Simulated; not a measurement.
How much do the gradients of LuVO4 depend on the method?

Cell: a COD entry (listed for 1273 K), its atoms then relaxed with PBE in this cell.

Space group I4_1/amd:1 (No. 141); a = 7.0478, c = 6.3022 Å.

```csv
site,Wyckoff,site symmetry,x,y,z
Lu,4a,-4m2,0.0000,0.5000,0.2500
V,4b,-4m2,0.0000,0.0000,0.5000
O,16h,.m.,0.0000,0.1872,0.3254
```

One atom of each set is listed; the run and its k-mesh use a cell of 12 atoms with edges of 5.90, 5.90, 5.90 Å.

First run. Method: Kohn–Sham DFT, PBE, plane waves and PAW, scalar-relativistic, 420 eV cutoff, Γ-centred 5×5×5 k-points, Fermi–Dirac smearing 0.02 eV.

```json
{"site": "Lu", "V_zz (10²¹ V/m²)": "14.37", "η": "0.00"}
{"site": "V", "V_zz (10²¹ V/m²)": "-3.46", "η": "0.00"}
{"site": "O", "V_zz (10²¹ V/m²)": "-2.04", "η": "0.92"}
```

Second run. The same atoms and settings, except that the functional is r2SCAN and the cutoff is 500 eV.

Question: What does the second run give?

Answer: 

| site | V_zz | η | change of V_zz |
| --- | --- | --- | --- |
| Lu | 14.52 | 0.00 | +0.15 |
| V | -3.58 | 0.00 | -0.12 |
| O | 2.20 | 0.85 | – |

The largest change of V_zz along a kept axis is on Lu, from 14.37 to 14.52. In per cent, |V_zz| changes by +1 on Lu, +4 on V (all sites that start above 0.5, bar those whose gradient vanishes or changes sign or whose main axis turns by over 40°). On O the largest principal value lies along another axis in the second run, so the two V_zz can't be compared directly.

Without spin–orbit coupling the gradients at and beside Lu can be off by some per cent, at some sites by more.
For the second run: At this cell the principal stresses reach 6 GPa in size with r2SCAN, which can matter for small gradients. The largest force is 0.3 eV/Å, so the atoms aren't at the calculated equilibrium and relaxing them would move these values.

Of two timed runs behind this (inputs of 12 atoms), the shorter took 19 s of wall time and the longer 24 s, on one thread of AMD EPYC 9R45 (Zen 5). Launch command: `dft run input.yaml --threads 1 --pin off --max-ram 2560MiB --backend cpu --events-out ev --progress --plain --runs-dir out`. The hosts were shared with other jobs. The program was a development build.
